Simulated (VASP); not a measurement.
Set up this calculation in VASP 6.6.1, as the native input.

* Task: relaxation of cell and atoms
* Functional: PBEsol
* Potentials or basis: VASP PAW PBE potentials, release 64 (Nb_sv, B)
* Cutoff: 520 eV
* k mesh: 9 × 9 × 8
* Occupations: gaussian, width 0.1 eV
* Spin: no spin polarisation
* Further INCAR settings: ALGO = Fast; EDIFF = 1e-07; IBRION = 2; EDIFFG = -0.002; NSW = 80; ISIF = 3

The structure of NbB2 lies in POSCAR:

```
NbB2                                    
1.0
    3.0939410165     -0.0000000000      0.0000000000
   -1.5469705082      2.6794315220      0.0000000000
    0.0000000000     -0.0000000000      3.2904098297
  Nb              B             
     1     2
Direct
     1.0000000000000000    1.0000000000000000    0.0000000000000000
     0.3333333300000021    0.6666666699999979    0.5000000000000000
     0.6666666699999979    0.3333333300000021    0.5000000000000000
```

The input as run:

INCAR

```
ALGO = Fast
EDIFF = 1E-7
EDIFFG = -0.002
ENCUT = 520
GGA = PS
IBRION = 2
ISIF = 3
ISMEAR = 0
LASPH = True
LCHARG = False
LREAL = False
LWAVE = False
NELM = 60
NSW = 80
PREC = Accurate
SIGMA = 0.1
```

KPOINTS

```
k-points
0
Gamma
  9 9 8
```

Potentials or basis: VASP PAW PBE potentials, release 64 (Nb_sv, B).

Run with:

```bash
$ cat potpaw_PBE.64/Nb_sv/POTCAR potpaw_PBE.64/B/POTCAR > POTCAR
$ mpirun -np 1 vasp_std > vasp.out
```

Results of the run:

```json
{"Pressure after relaxing": "0.0 GPa", "Band gap on the k mesh": "none (metal or under the smearing width)"}
```

Caveat: the relaxation stopped at its first step, so nothing moved; the PAW data sets were made with another functional, which shifts forces and pressure a little.

It took 38 s on 1 thread of Intel(R) Xeon(R) Platinum 8175M CPU @ 2.50GHz (Skylake/Cascade Lake), with other jobs on the host, peak memory 0.15 GiB.
